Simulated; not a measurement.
InP under strain

The calculation used an electronic-structure code, DFT PBE, scalar-relativistic, plane waves, PAW. (420 eV cutoff, 12×12×6 k-mesh, Gaussian smearing of 0.02 eV, no spin polarisation)

Reference structure (relaxed):

```xyz
4
Lattice="4.2063 0.0000 0.0000 -2.1031 3.6427 0.0000 0.0000 0.0000 6.9051" Properties=species:S:1:pos:R:3 pbc="T T T"
In    2.1031    1.2142    3.4537
In    0.0000    2.4285    0.0012
P     2.1031    1.2142    6.0408
P     0.0000    2.4285    2.5882
```

Deformation: biaxial strain in the a-b plane, with the length and tilt of c and the atoms relaxed, all within the symmetry that the strain leaves. Energies are extrapolated to zero smearing. Gaps are Kohn–Sham gaps over the whole zone.

```csv
strain (%),ΔE (meV/atom),a (Å),b (Å),c (Å),gap (eV)
-4.5,47.3,4.017,4.017,7.078,0.45
-3.0,20.6,4.080,4.080,7.017,0.53
-1.5,5.1,4.143,4.143,6.959,0.54
+0.0,0.0,4.206,4.206,6.905,0.50
+1.5,4.6,4.269,4.269,6.852,0.41
+3.0,18.0,4.332,4.332,6.803,0.23
+4.5,39.3,4.396,4.396,6.758,0.09
```

(1) What stiffness (1/V) d²E/dε² at zero strain does a cubic fit over all points give?

(2) How does the free axis c answer a small strain?

(3) How fast does the gap move with strain on either side?

Results:

(1) A cubic fit gives (1/V) d²E/dε² = 259 GPa at zero strain (twice the biaxial modulus).

(2) Between the innermost points its strain is -0.52 times the applied one.

(3) -26 meV per percent on the compressed side and -62 meV per percent on the stretched side; it is direct at -1.5 %, direct at zero and indirect at +1.5 %.

This wurtzite form isn't the usual stable structure of the compound.

Time and hardware: 14 of the runs behind this (inputs of 4 atoms) took 14 to 95 s of wall time each (median 29 s), on one thread of Intel Xeon Platinum 8259CL (Skylake/Cascade Lake) or Intel Xeon Platinum 8488C (Sapphire Rapids). Of these: PBE single point, 14 s; PBE cell relaxation (6 runs), 69 to 95 s each. The times give a sense of scale, and aren't a controlled comparison. The hosts were shared, and the program was a development build.
